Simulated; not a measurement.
This script makes an equation of state with a fit of AlIr, space group Pm-3m with the Python package of the program (0.2.0).

The script, `eos.py`:
```python
import dft as az
from ase.eos import EquationOfState
from ase.units import GPa
import numpy as np

vectors0 = np.array([
    [2.99455485, 0.0, 0.0],
    [0.0, 2.99455485, 0.0],
    [0.0, 0.0, 2.99455485],
])
sites = [
    ('Al', [0.0, 0.0, 0.0]),
    ('Ir', [0.5, 0.5, 0.5]),
]


def crystal_on(cell):
    crystal = az.Crystal(lattice=az.Lattice.of(cell))
    for symbol, position in sites:
        crystal = crystal.atom(symbol, position)
    return crystal

volumes, energies, pressures = [], [], []
for scale in np.linspace(0.94, 1.06, 7):
    cell = vectors0 * scale ** (1 / 3)
    job = (
        crystal_on(cell).calculation()
        .occupations('fermi_dirac', width=0.01)
        .pseudopotentials('nc')
        .functional(az.Functional.PBE)
        .scf(tolerance=1e-05)
        .kpoints(8, 8, 8)
        .stress()
    )
    report = job.run(threads=1, backend='cpu').report
    volumes.append(abs(np.linalg.det(cell)) / len(sites))
    energies.append(report['free_energy_ev'] / len(sites))
    pressures.append(np.trace(report['stress_gpa']) / 3)
    print(f'V = {volumes[-1]:8.4f} A^3/atom  F = {energies[-1]:.5f} eV/atom  P = {pressures[-1]:8.3f} GPa')

eos = EquationOfState(volumes, energies, eos='sj')
v0, e0, bulk = eos.fit()
print(f'V0 = {v0:.4f} A^3/atom, E0 = {e0:.5f} eV/atom, B = {bulk / GPa:.1f} GPa')
```

Its results, one of them left out:

| V (Å³/atom) | F less the lowest row shown (meV/atom) |
| --- | --- |
| 12.621 | ? |
| 12.890 | 39.82 |
| 13.158 | 17.41 |
| 13.427 | 4.47 |
| 13.695 | 0.00 |
| 13.964 | 3.02 |
| 14.232 | 12.65 |

What is the missing energy at 12.621 Å³ an atom?

A third-order Birch-Murnaghan fit, E = E0 + (9 V0 B0 / 16) [(t - 1)³ B' + (t - 1)² (6 - 4t)] with t = (V0/V)^(2/3), through the 6 rows shown gives V0 = 13.716 Å³, B0 = 225.7 GPa, B' = 5.11 and E0 = -0.02 meV. At V = 12.621 Å³, t = 1.05705, and the fit extrapolates to 72.97 meV. The run gave 72.80 meV, a miss of 0.18 meV.

These settings explore the input space; cutoff and mesh may be short of convergence. The mesh is modest for a metal, so energies can be off by several to tens of meV an atom and pressures by half a GPa or more; differences at equal mesh fare better. The program warned that this SCF threshold is loose for forces or stresses. Pressure is positive in compression. Spin-orbit coupling, which matters for elements this heavy, is left out. At these settings the cell as given stands under about 5 GPa, so it isn't at this functional's equilibrium volume. This cell is a computed structure, which may not be the phase found in nature.

Run times: 8 timed runs behind this (inputs of 2 atoms) took 1.6 to 13 s of wall time each (median 1.8 s), on one thread (processor not recorded). The program was a development build.
